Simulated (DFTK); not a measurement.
SnS2 (Berndtite-2T) in DFTK: convergence with cutoff

The system is SnS2 (Berndtite-2T).

```
Sn S
1.0
     3.63900    0.00000    0.00000
    -1.81950    3.15147    0.00000
     0.00000    0.00000    5.86800
Sn S
1 2
Direct
  0.00000 0.00000 0.00000
  0.66667 0.33333 0.75000
  0.33333 0.66667 0.25000
```

* Program: DFTK 0.8.2
* Task: convergence study
* Functional: LDA
* Potentials or basis: cp2k.nc.sr.lda.v0_1.semicore.gth (LDA, GTH)
* Cutoff: 272 eV
* k mesh: 4 × 4 × 2
* Occupations: fermi-dirac, width 0.15 eV
* Spin: collinear spin, ferromagnetic start
* Starting moments: [0.5, 0.0, 0.0] μB

These are the settings of the first run; the series varies cutoff, with any setting tied to it.

Hardware: 1 thread of Intel(R) Xeon(R) Platinum 8559C (Emerald Rapids), with other jobs on the host.

| cutoff | energy less the tightest run, at zero smearing (meV/atom) | pressure (GPa) | largest force (eV/Å) | gap on the mesh (eV) | SCF cycles |
| --- | --- | --- | --- | --- | --- |
| 272.114 eV | 723.38 | -10.02 | 0.106 | 1.274 | 10 |
| 380.959 eV | 248.30 | -5.10 | 0.095 | 1.261 | 10 |
| 435.382 eV | 150.18 | -3.66 | 0.095 | 1.261 | 10 |
| 571.439 eV | 50.22 | -2.03 | 0.116 | 1.263 | 9 |
| 707.496 eV | 19.33 | -1.52 | 0.126 | 1.266 | 10 |
| 816.342 eV | 9.40 | -1.35 | 0.127 | 1.267 | 10 |
| 979.61 eV | 2.88 | -1.23 | 0.129 | 1.267 | 10 |
| 1197.3 eV | 0.00 | -1.16 | 0.130 | 1.267 | 10 |

Against the tightest run, the pressure stays within 0.1 GPa from 979.61 eV on; the largest force stays within 0.005 eV/Å from 707.496 eV on; the gap on the mesh stays within 0.01 eV from 272.114 eV on. Not settled before the last step: the energy (to 1 meV/atom). The tightest run that finished is the yardstick and may itself not be fully converged.

Caveat, for the tightest run too: the k mesh is coarse (spacing up to 0.54 Å⁻¹), so the values aren't converged; spin-orbit coupling is left out, which moves the levels of the heavy elements.

Run times: 8 timed runs behind this needed 5.5 to 40 s of wall time each (median 14 s), on one thread of Intel Xeon Platinum 8559C (Emerald Rapids). Launch command: `julia --threads=1 run.jl`. The machines were shared with other jobs, which can slow a run.
